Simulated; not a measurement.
**One atom moved along a line in Ni₂Ge**

The calculation used an electronic-structure code, DFT r2SCAN, scalar-relativistic, plane waves, PAW. Settings: plane waves to 500 eV, k-mesh 12×12×10 (Γ-centred), Gaussian smearing 0.15 eV. No spin polarisation. A magnetic state may lie lower. Energies are free energies at this smearing, counted from the undisturbed cell; pressure is positive in compression.

The starting cell (relaxed at this level; it needn't be the usual structure):

```
CELL_PARAMETERS angstrom
3.97814 0.00000 0.00000
-1.98907 3.44517 0.00000
0.00000 0.00000 5.03738
ATOMIC_POSITIONS crystal
Ni 0.66667 0.33333 0.25000
Ni 0.33333 0.66667 0.75000
Ni 0.00000 0.00000 0.00000
Ni 0.00000 0.00000 0.50000
Ge 0.66667 0.33333 0.75000
Ge 0.33333 0.66667 0.25000
```

Atom 3 (Ni) is moved by x along the Cartesian unit vector (0.000, 0.000, -1.000); the cell and all other atoms stay fixed. The cell is metallic on the mesh throughout.

```csv
x (Å),ΔE (meV/cell)
-0.1000,47.5
-0.0600,17.0
0.0000,0.0
0.0800,30.3
```

**Question.** Predict the force along x on the moved atoms (eV/Å) at each point.

**Answer.**
| x (Å) | force along x on the moved atoms (eV/Å) |
| --- | --- |
| -0.1000 | 0.96 |
| -0.0600 | 0.57 |
| 0.0000 | 0.00 |
| 0.0800 | -0.76 |

Cost: 4 runs of about 9.1 core-minutes in all, on Intel Xeon Platinum 8259CL (Skylake/Cascade Lake) (shared hosts).